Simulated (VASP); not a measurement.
The system is BaO2.

```
Ba O
1.0
    -1.90080    1.90080    3.38930
     1.90080   -1.90080    3.38930
     1.90080    1.90080   -3.38930
Ba O
1 2
Direct
  0.00000 0.00000 0.00000
  0.60930 0.60930 0.00000
  0.39070 0.39070 0.00000
```

* Program: VASP 6.6.1
* Task: relaxation of cell and atoms
* Functional: BLYP
* Potentials or basis: VASP PAW PBE potentials, release 64 (Ba_sv, O)
* Cutoff: 600 eV
* k mesh: 10 × 10 × 10
* Occupations: fermi-dirac, width 0.05 eV
* Spin: no spin polarisation

At the start: pressure 9.4 GPa; volume 16.33 Å³/atom.

Task: How do energy, volume and symmetry change on relaxing?

Result: Over 9 steps the energy falls by 48.7 meV/atom and the volume is 18.15 Å³/atom (+11.2 %); space group I4/mmm (No. 139, to 0.05 Å).

Step by step:
| step | energy change (eV) | largest force (eV/Å) | pressure (GPa) | volume (Å³) |
| --- | --- | --- | --- | --- |
| 1 | 0.0000 | 0.7773 | 9.40 | 48.98 |
| 2 | -0.0323 | 1.7200 | -3.51 | 56.08 |
| 3 | -0.1136 | 0.8079 | 1.54 | 52.57 |
| 4 | -0.1425 | 0.1460 | -0.40 | 54.98 |
| 5 | -0.1443 | 0.0556 | -0.08 | 54.50 |
| 6 | -0.1453 | 0.0148 | 0.03 | 54.45 |
| 7 | -0.1459 | 0.0590 | 0.25 | 54.37 |
| 8 | -0.1457 | 0.1101 | -0.14 | 54.59 |
| 9 | -0.1460 | 0.0125 | 0.09 | 54.46 |

Final structure:
```
Ba O
1.0
    -1.95914    1.95914    3.54738
     1.95914   -1.95914    3.54738
     1.95914    1.95914   -3.54738
Ba O
1 2
Direct
  0.00000 0.00000 0.00000
  0.60802 0.60802 0.00000
  0.39198 0.39198 0.00000
```

Caveat: the PAW data sets were made with another functional, which shifts forces and pressure a little; the volume moved by +11 % from the deposited cell, more than functionals usually miss.

The BLYP cell relaxation behind this (3 atoms in its input) needed 6.7 min of wall time on one MPI rank of Intel Xeon 6975P-C (Granite Rapids). Launch command: `mpirun -np 1 vasp_std > vasp.out`. The host was shared with other jobs.
